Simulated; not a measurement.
## CsO2: course of a relaxation

Theory: DFT PBEsol, scalar-relativistic, plane waves, PAW. Run with 420 eV cutoff, 8×8×6 k-mesh, Gaussian smearing of 0.10 eV, collinear spin.

What was changed: biaxial strain in the a-b plane, c and atoms relaxed: -3.0 %.

Spin-orbit coupling is left out, which matters for the bands and energies of heavy elements.

Command:

```bash
dft run input.yaml --threads 1 --pin off --max-ram 2560MiB --backend cpu --events-out ev --progress --plain --runs-dir out
```

Input:

```yaml
crystal:
  lattice:
    - [4.1933204707, 0.0, 0.0]
    - [0.0, 4.1933204707, 0.0]
    - [0.0, 0.0, 7.3046307496]
  atoms:
    - { symbol: Cs, position: [0.0, 0.0, 0.0] }
    - { symbol: Cs, position: [0.5, 0.5, 0.5] }
    - { symbol: O, position: [0.0, 0.0, 0.4078741126], spin: 0.34 }
    - { symbol: O, position: [0.5, 0.5, 0.0921258874], spin: 0.34 }
    - { symbol: O, position: [0.5, 0.5, 0.9078741126], spin: 0.34 }
    - { symbol: O, position: [0.0, 0.0, 0.5921258874], spin: 0.34 }
basis:
  ecutwfc: 420
kpoints:
  mp_grid: { grid: [8, 8, 6] }
hamiltonian:
  xc: pbesol
scf:
  occupations: { method: gaussian, width: 0.1 }
output:
  forces: true
  stress: true
  eigenvalues: true
  populations: true
magnetization:
  spin_polarized: true
relax:
  adjacent_minimum: "off"
  f_tol: 0.008
  max_steps: 40
  cell: { stress_tol: 0.015, fix: [a, b, gamma] }
```

F is the free energy. Steps run on the plane waves of an earlier cell, but the last one, and at times one on the way, on a freshly chosen basis, so a repeated geometry can differ a little in energy. The held parts of the cell keep their stress, so P needn't end at zero.

Steps:

```
step F − F(1) (eV) largest force component (eV/Å) V (Å³/atom) P (GPa)
   1         0.0000                           0.706       21.407     0.38
   2        -0.0144                           0.352       21.243     0.95
   3        -0.0177                           0.030       21.226     1.36
   4        -0.0181                           0.001       21.209     1.35
   5        -0.0161                           0.000       21.209     1.33
   6        -0.0169                           0.003       21.149     1.41
   7        -0.0169                           0.000       21.152     1.40
   8        -0.0163                           0.000       21.152     1.40
```

Relaxed structure:

```
CELL_PARAMETERS angstrom
4.19332 0.00000 0.00000
0.00000 4.19332 0.00000
0.00000 0.00000 7.21753
ATOMIC_POSITIONS crystal
Cs 0.00000 0.00000 0.00000
Cs 0.50000 0.50000 0.50000
O 0.00000 0.00000 0.40808
O 0.50000 0.50000 0.09192
O 0.50000 0.50000 0.90808
O 0.00000 0.00000 0.59192
```

The structure is tetragonal, space group I4/mmm (No. 139). Conventional cell: a = 4.193 Å, b = 4.193 Å, c = 7.218 Å, α = 90.00°, β = 90.00°, γ = 90.00°. Cs (site symmetry 4/mmm) has 10 O at 2.95 to 3.04 Å as nearest neighbours. Around O (site symmetry 4mm) lie 1 O at 1.33 Å.

The run converged. Time: 2.8 min on 1 thread of Arm Neoverse V2, on a shared host, peak memory 0.61 GiB.